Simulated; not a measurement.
# LaAs: energy and pressure over a range of volumes

One table from this session's results is given with a row withheld; the runs are named, their logs left out.

Computed with an electronic-structure code (DFT PBE, scalar-relativistic, unless a step's input says otherwise).

### The structure to begin with

Symmetry: Fm-3m, No. 225, cubic system. The conventional cell has a = 6.125 Å, b = 6.125 Å, c = 6.125 Å, α = 90.00°, β = 90.00°, γ = 90.00°. La (site symmetry m-3m) has 6 As at 3.06 Å as nearest neighbours. Around As (site symmetry m-3m) lie 6 La at 3.06 Å.

As a file:

```
La As
1.0
     0.00000    3.06250    3.06250
     3.06250    0.00000    3.06250
     3.06250    3.06250    0.00000
La As
1 1
Cartesian
  0.0000 0.0000 0.0000
  3.0625 3.0625 3.0625
```

Structure: COD 9008656, as refined from experiment and not relaxed.

Atoms are numbered in the order of the input: La1, As2.

The first run:

Input file input.yaml:

```yaml
crystal:
  lattice:
    - [0.0, 3.0211097911, 3.0211097911]
    - [3.0211097911, 0.0, 3.0211097911]
    - [3.0211097911, 3.0211097911, 0.0]
  atoms:
    - { symbol: La, position: [0.0, 0.0, 0.0] }
    - { symbol: As, position: [0.5, 0.5, 0.5] }
kpoints:
  mp_grid: { grid: [12, 12, 12] }
scf:
  occupations: { method: fermi_dirac, width: 0.03 }
hamiltonian:
  xc: pbe
  pseudopotentials: { kind: all_electron, lapw: { basis_error: 0.00025 } }
output:
  forces: true
  stress: true
  eigenvalues: true
```

Among the steps run: Volume × 0.96, LAPW; Volume × 0.96, PAW; Volume × 0.96, crystal datasets; Volume × 0.98, LAPW; Volume × 0.98, PAW; Volume × 1.02, LAPW; Volume × 1.02, PAW; Volume × 1.04, LAPW; Volume × 1.04, PAW; Volume × 1.04, crystal datasets.

One table of the session follows, with a row left open; its other results are not shown here.

It belongs to the step «Fits». 

| method | volume (Å³/atom) | pressure (GPa) |
| --- | --- | --- |
| LAPW | 27.574 | 5.68 |
| LAPW | 28.148 | 3.95 |
| LAPW | 28.723 | 2.37 |
| LAPW | 29.297 | 0.95 |
| LAPW | 29.872 | -0.33 |
| PAW | 27.574 | 5.66 |
| PAW | 28.148 | ? |
| PAW | 28.723 | 2.35 |
| PAW | 29.297 | 0.93 |
| PAW | 29.872 | -0.35 |
| crystal datasets | 27.574 | 5.68 |
| crystal datasets | 28.723 | 2.38 |
| crystal datasets | 29.872 | -0.33 |

Estimate the missing values for PAW, 28.148.

The run gave: pressure (GPa): 3.92. In the column «pressure (GPa)» it lies between crystal datasets, 28.723 (2.38) and LAPW, 28.148 (3.95).

To keep in mind: Warnings in the runs' records: gradients without spin orbit, crystal datasets made.

Time and hardware: 13 timed runs behind this (inputs of 2 atoms) took 4.5 to 29 s of wall time each (median 14 s), on one thread (processor not recorded). The program was a development build.
